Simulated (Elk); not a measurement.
# F-43m: 4 crystals compared

All 4 crystals share space group F-43m (No. 216) and the same kinds of sites, 2 atoms in the primitive cell. They are database entries and needn't be the stable phases. The set is a selection: crystals with gaps under 0.25 eV or an unconverged potential were left out. Cells are as listed.

Quantity: Kohn-Sham gaps on a k mesh. Level: TB-mBJ, all-electron APW+lo in Elk 11.2.3 with local patches, scalar-relativistic. Semilocal means LDA or PBEsol, as marked.

```json
{"crystal": "AlP", "cell (conventional)": "a = 5.451 Å", "k mesh": "16×16×16", "smearing (eV)": "0.03", "semilocal": "LDA", "semilocal gap (eV)": "1.44", "TB-mBJ gap (eV)": "2.34", "c": "1.16"}
{"crystal": "GaP", "cell (conventional)": "a = 5.451 Å", "k mesh": "16×16×16", "smearing (eV)": "0.03", "semilocal": "LDA", "semilocal gap (eV)": "?", "TB-mBJ gap (eV)": "?", "c": "?"}
{"crystal": "InP", "cell (conventional)": "a = 5.861 Å", "k mesh": "16×16×16", "smearing (eV)": "0.03", "semilocal": "PBEsol", "semilocal gap (eV)": "0.60", "TB-mBJ gap (eV)": "1.71", "c": "1.22"}
{"crystal": "BeSe", "cell (conventional)": "a = 5.070 Å", "k mesh": "16×16×16", "smearing (eV)": "0.03", "semilocal": "PBEsol", "semilocal gap (eV)": "2.39", "TB-mBJ gap (eV)": "3.44", "c": "1.22"}
```

Q: What did the calculation give for GaP?

A: semilocal gap = 1.44 eV, TB-mBJ gap = 2.29 eV, c = 1.21.

Known limits: an audit marked the listed cell as up to 0.3 per cent off later refinements (AlP, InP); TB-mBJ has no energy functional, levels alone carry meaning; no spin-orbit coupling on heavy atoms (GaP, InP, BeSe); the listed cell is idealised, measured hot or off later refinements (BeSe).

Cost: 8 timed runs behind this (inputs of 2 atoms) needed 29 to 52 s of wall time each (median 36 s), on one thread of various Arm Neoverse and Intel Xeon processors. Launch command: `OMP_NUM_THREADS=1 elk`. The hosts were shared with other jobs, which can slow a run.
